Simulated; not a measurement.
TiSi:

```xyz
2
Lattice="3.7989 0.0000 0.0000 0.0000 1.8067 2.1395 0.0000 -1.8067 2.1395" Properties=species:S:1:pos:R:3 pbc="T T T"
Ti    0.0000    0.0000    0.1919
Si    1.8995    0.0000    2.3819
```

The cell comes from a database or a generator and needn't be the stable form of this composition.

Below is the output of the program for this cell. Logs are shortened: lines on timing, memory, paths and dates and some standing lists are left out, and cuts for length are marked.

```text
Warning: RAYON_NUM_THREADS=1 ignored (pool sized by the plan → 1); use --threads N
LAPW: plane waves up to 8.115 Å⁻¹, error target 1.0e-3 eV per atom; small_component_spin mean_spin; Si in spheres of 1.185 Å, 12 of its electrons in bands, Dirac shells []; Ti in spheres of 1.358 Å, 12 of its electrons in bands, Dirac shells [] (how accurate: hamiltonian.pseudopotentials.lapw.basis_error, Limitations)
Engine: dft, x86_64-unknown-linux-gnu
Pseudopotentials: kind: all_electron
Pseudopotential: Ti, LAPW, valence charge 12, lapw/all_electron/scalar/gaussian/Ti, Koelling and Harmon's equation, gaussian nucleus
Pseudopotential: Si, LAPW, valence charge 12, lapw/all_electron/scalar/gaussian/Si, Koelling and Harmon's equation, gaussian nucleus
Functional definition: PBEsol
  exchange = pbesol_x
  correlation = pbesol_c
Crystal: 2 atoms, lattice volume = 29.369 Å³
Basis set: ecut = 250.89411634967132 eV, 261 PW (Γ), exchange–correlation at level 2
Bands: 16, of which v1, the nominal top of the filled ones, is band 12 counted from 1 (11 counted from 0)
Symmetry: 4 space group operations
Space group: Amm2 (ITA 38), of the structure as read, at distance tolerance 3.1e-5 Å
k-points: 63 of 320 (time reversal used)
Non-local potential: Ti, projectors of the file, none
Non-local potential: Si, projectors of the file, none
Initial density: superposition of atomic densities (chi_scale 0.1, normalization cell, long waves kept (reshape's long-wave potential 0.00 eV rms))
Initial wavefunctions: plane waves of lowest kinetic energy (no species holds an atomic orbital)
Functional: x = pbesol(κ = 0.804, μ = 0.12345679012345678), c = pbesol(β = 0.046)
iter 1 solved again at ethr=9.39e-4 eV; its pass at ethr=1.00e-1 eV (dr2=2.25e-1 eV) is discarded
SCF iter   1: F=—  HF=-31086.948689 eV  |F-HF|=—  |Δ(HF+E_count)|=         —  Δρ=2.61e-2  dr2=2.26e-1  ethr=9.39e-4  ⟨swp⟩=2.5  Hψ=7049  notcnv=0
preconditioner: auto → none  [metal: Δε(μ)=0.058 eV  Ē_g=6.350 eV  σ=0.050 eV  W_gap=0.28  n_scr=6 (ndim 8)  ℏωp=19.4 eV  f_vac=0.000  D(μ)=1.32/eV (n_scr^D=14)  sad-step TF]
SCF iter   2: F=—  HF=-31086.824800 eV  |F-HF|=—  |Δ(HF+E_count)|=   1.24e-1  Δρ=1.77e-2  dr2=2.12e-1  ethr=9.39e-4  ⟨swp⟩=2.6  Hψ=3148  notcnv=0  defer=1
SCF iter   3: F=—  HF=-31086.819710 eV  |F-HF|=—  |Δ(HF+E_count)|=   5.09e-3  Δρ=1.61e-2  dr2=1.73e-1  ethr=8.85e-4  ⟨swp⟩=3.0  Hψ=3494  notcnv=0
[... 318 lines left out ...]
  reference stress σ⁰ (GPa):      4.082      2.830      6.146     -0.000      0.000      0.000
  no Pulay correction (none for the plane-wave cutoff is built on LAPW): the batch's stresses and constants are at fixed plane waves
  C* (energy form; C + prestress term) asymmetry max|C*_kj − C*_jk| = 2.535e-2 GPa — a small one proves nothing (zero by symmetry where the batch's group is 432, −43m or m−3m); a large one is finite-difference/SCF noise where every solve meets its electron count
  moduli (Voigt/Reuss/Hill, GPa): K = 129.74/121.97/125.86   G = 55.24/3574.02/1814.63   E = 937.62   ν = -0.742
  mechanically stable: NO (min eigenvalue of sym C = -14.54 GPa)
  where every solve meets its electron count the energy-path curvature estimates C_jj along a normal strain and C_jj − ¼(σ⁰_aa + σ⁰_bb) along a shear (ab), closely only under elastic.basis: deformed
  strain η (Voigt 11):  stress-route row diagonal C_11 = 234.28 GPa, energy-path curvature d²(F+E_count)/dδ²/Ω₀ = 234.28 GPa
         δ    σ_11 (GPa)             F (eV)   n_scf  n_hpsi   n_pw
    -2.000e-3       3.6108      -31086.7604452       2    9154    284   relax 1 steps, max|allowed force component| 2.18e-5 eV/Å
     2.000e-3       4.5479      -31086.7574528       2    9167    284   relax 1 steps, max|allowed force component| 2.08e-5 eV/Å
  strain η (Voigt 22):  stress-route row diagonal C_22 = 218.12 GPa, energy-path curvature d²(F+E_count)/dδ²/Ω₀ = 218.13 GPa
         δ    σ_22 (GPa)             F (eV)   n_scf  n_hpsi   n_pw
    -2.000e-3       2.3920      -31086.7599922       2    9112    284   relax 1 steps, max|allowed force component| 2.12e-5 eV/Å
     2.000e-3       3.2645      -31086.7579176       2    9091    284   relax 1 steps, max|allowed force component| 2.14e-5 eV/Å
  strain η (Voigt 33):  stress-route row diagonal C_33 = 160.83 GPa, energy-path curvature d²(F+E_count)/dδ²/Ω₀ = 160.86 GPa
         δ    σ_33 (GPa)             F (eV)   n_scf  n_hpsi   n_pw
    -2.000e-3       5.8203      -31086.7612286       2    9193    284   relax 1 steps, max|allowed force component| 2.20e-5 eV/Å
     2.000e-3       6.4636      -31086.7567232       2    9175    284   relax 1 steps, max|allowed force component| 2.07e-5 eV/Å
  strain η (Voigt 23):  stress-route row diagonal C_44 = 38.42 GPa, energy-path curvature d²(F+E_count)/dδ²/Ω₀ = 36.14 GPa
         δ    σ_23 (GPa)             F (eV)   n_scf  n_hpsi   n_pw
    -2.000e-3      -0.0768      -31086.7590216       2   14716    284   relax 1 steps, max|allowed force component| 2.13e-5 eV/Å
     2.000e-3       0.0768      -31086.7590216       2   14712    284   relax 1 steps, max|allowed force component| 2.13e-5 eV/Å
  strain η (Voigt 13):  stress-route row diagonal C_55 = -14.54 GPa, energy-path curvature d²(F+E_count)/dδ²/Ω₀ = -17.10 GPa
         δ    σ_13 (GPa)             F (eV)   n_scf  n_hpsi   n_pw
    -2.000e-3       0.0291      -31086.7590411       2   13340    284   relax 1 steps, max|allowed force component| 2.13e-5 eV/Å
     2.000e-3      -0.0291      -31086.7590411       2   13335    284   relax 1 steps, max|allowed force component| 2.13e-5 eV/Å
  strain η (Voigt 12):  stress-route row diagonal C_66 = 140.32 GPa, energy-path curvature d²(F+E_count)/dδ²/Ω₀ = 138.59 GPa
         δ    σ_12 (GPa)             F (eV)   n_scf  n_hpsi   n_pw
    -2.000e-3      -0.2806      -31086.7589841       2   13507    284   relax 1 steps, max|allowed force component| 2.13e-5 eV/Å
     2.000e-3       0.2806      -31086.7589841       2   13497    284   relax 1 steps, max|allowed force component| 2.13e-5 eV/Å
```

Question: What input gives this log?

Answer: Elastic constants with PBEsol, no spin polarisation. The files as run (others can give the same):

input.yaml
```yaml
crystal:
  lattice:
    - [3.798949, 0.0, 0.0]
    - [0.0, 1.806697, 2.139481]
    - [0.0, -1.806697, 2.139481]
  atoms:
    - { symbol: Ti, position: [0.0, 0.044836, 0.044836] }
    - { symbol: Si, position: [0.5, 0.556664, 0.556664] }
kpoints:
  mp_grid: { grid: [5, 8, 8] }
scf:
  occupations: { method: fermi_dirac, width: 0.05 }
hamiltonian:
  xc: pbesol
  pseudopotentials: { kind: all_electron, lapw: { basis_error: 0.001 } }
output:
  forces: true
  stress: true
elastic:
  mode: relaxed_ion
  stencil: two_point
```

Potentials or basis: all-electron LAPW, scalar-relativistic.
Launch:
```sh
$ dft run input.yaml --threads 1 --pin off --max-ram 3072MiB --backend cpu --events-out ev --progress --plain --runs-dir out
```

Caveat: the k mesh is thin for a metal, which can move the energy by tens of meV per atom; a metal's response needs a denser mesh; the cell is more than 3 GPa from zero pressure, which shifts response properties; the elastic tensor has a negative eigenvalue, so either the cell is unstable as it stands or the mesh is too thin.

Timing: the PBEsol elastic-constant run behind this (2 atoms in its input) took 2.5 min of wall time on one thread of Intel Xeon 6975P-C (Granite Rapids), with a peak memory of 0.41 GiB. The host was shared with other jobs. The program was a development build.
